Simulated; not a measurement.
A first try at a convergence test of the k-point mesh of Ir, space group P6_3/mmc, using the DFT code, driven from Python.

The script, `run_kconv.py`:
```python
# -*- coding: utf-8 -*-
"""k-point test for Ir."""

import dft as az
from ase import Atoms
import matplotlib.pyplot as plt


def main():
    atoms = Atoms(
        ["Ir", "Ir"],
        scaled_positions=[
            [2 / 3, 1 / 3, 0.75],
            [1 / 3, 2 / 3, 0.25],
        ],
        cell=[
            [2.75137789, 0.0, 0.0],
            [-1.37568895, 2.38276315, 0.0],
            [0.0, 0.0, 4.46229],
        ],
        pbc=True,
    )
    system = az.Crystal.from_ase(atoms)

    base = (
        system.calculation()
        .functional(az.Functional.PBESOL)
        .basis(470)
        .occupations("cold", width=0.05)
        .scf(max_iterations=5)
        .forces()
        .stress()
    )

    rows = []
    for value in [0.9, 0.7, 0.55, 0.45, 0.35]:
        data = base.kpoints(spacing=value).run(threads=1).report
        rows.append((value, data["free_energy_ev"] / len(data["lattice"]["sites"]), data["n_iterations"], sum(data["stress_gpa"][i][i] for i in range(3)) / 3, max(abs(f) for row in data["forces_ev_ang"] for f in row), data["n_kpoints"]))

    print("spacing (1/A)   F/atom (eV)    iterations       P (GPa)  max component (eV/A)      k-points")
    for row in rows:
        print(f"{str(row[0]):>12s}  {row[1]:12.5f}  {row[2]:12d}  {row[3]:12.3f}  {row[4]:20.4f}  {row[5]:12d}")

    # differences from the last row
    for row in rows[:-1]:
        shift = 1000 * (row[1] - rows[-1][1])
        print(f"{row[0]}: {shift:+.2f} meV/atom" + ("  (within 2 meV)" if abs(shift) < 2 else ""))
    plt.figure(figsize=(4.5, 3))
    plt.plot([str(row[0]) for row in rows], [1000 * (row[1] - rows[-1][1]) for row in rows], "o-")
    plt.xlabel("spacing (1/A)")
    plt.ylabel("F - F(last) (meV/atom)")
    plt.tight_layout()
    plt.savefig("kconv.png", dpi=100)


if __name__ == "__main__":
    main()
```

Running `python run_kconv.py` prints:
```text
Traceback (most recent call last):
  File "run_kconv.py", line 57, in <module>
    main()
    ~~~~^^
  File "run_kconv.py", line 37, in main
    data = base.kpoints(spacing=value).run(threads=1).report
           ~~~~~~~~~~~~~~~~~~~~~~~~~~~~~~~^^^^^^^^^^^
  ...
dft.NonConvergedError: did not converge after 5 iterations: dr2 = 1.32e-6 (threshold 1.00e-7), under the density mixer `msr1`, which `scf.mixing.algorithm: auto` chose by the deck's other keys (type `scf.mixing.algorithm: msr1` to keep it); raise `scf.max_iter`, which need not help a stalled SCF, or adjust the mixing (`scf.mixing`) or, under a smearing, its width (`scf.occupations.width`, in either direction: another width is another result); this SCF holds its density and magnetisation to the symmetry operations that it keeps, and cannot end on a state that breaks one of them: if the state sought breaks one, re-run with `crystal.symmetry.detect: false`, without `crystal.symmetry.time_reversal: true`, on a non-collinear deck whose state breaks time reversal, with `crystal.symmetry.time_reversal: false` beside it (there exact exchange or a DFT+U term alone can polarise the run; a magnetic state wants starting moments), where the deck allows it (that run may end on another state, and need not converge either); this run sums exchange and correlation on more points than the dense box has (`basis.xc_grid`), where a deck that converges on the dense box may not converge: try another [...]
```
(Library frames cut from the traceback.)

What is wrong, and how is it mended?

The fault: the SCF is allowed too few iterations. The correction:

```diff
--- before
+++ after
@@ -29,3 +29,2 @@
         .occupations("cold", width=0.05)
-        .scf(max_iterations=5)
         .forces()
```

The mended script runs so:

```console
$ python run_kconv.py
spacing (1/A)   F/atom (eV)    iterations       P (GPa)  max component (eV/A)      k-points
         0.9  -11798.33106             6        -1.955                0.0000             6
         0.7  -11799.13932             6       -16.630                0.0000             8
        0.55  -11798.85046             6       -11.305                0.0000            10
        0.45  -11798.92587             6       -12.676                0.0000            21
        0.35  -11798.89411             6       -11.627                0.0000            30
0.9: +563.06 meV/atom
0.7: -245.21 meV/atom
0.55: +43.65 meV/atom
0.45: -31.76 meV/atom
```

Notes:
- Forces vanish by symmetry here and test nothing.
- Pressure is positive in compression.
- Spin-orbit coupling, which matters for elements this heavy, is left out.
- At these settings the cell as given stands under about -12 GPa, so it isn't at this functional's equilibrium volume.
- This isn't the structure that Ir takes at ambient conditions.
- Shifts are counted from the finest mesh, which is itself no proven limit.
- Wall time of the script: 5.3 s on 1 thread of Arm Neoverse V1 (shared host), peak memory 0.39 GiB.
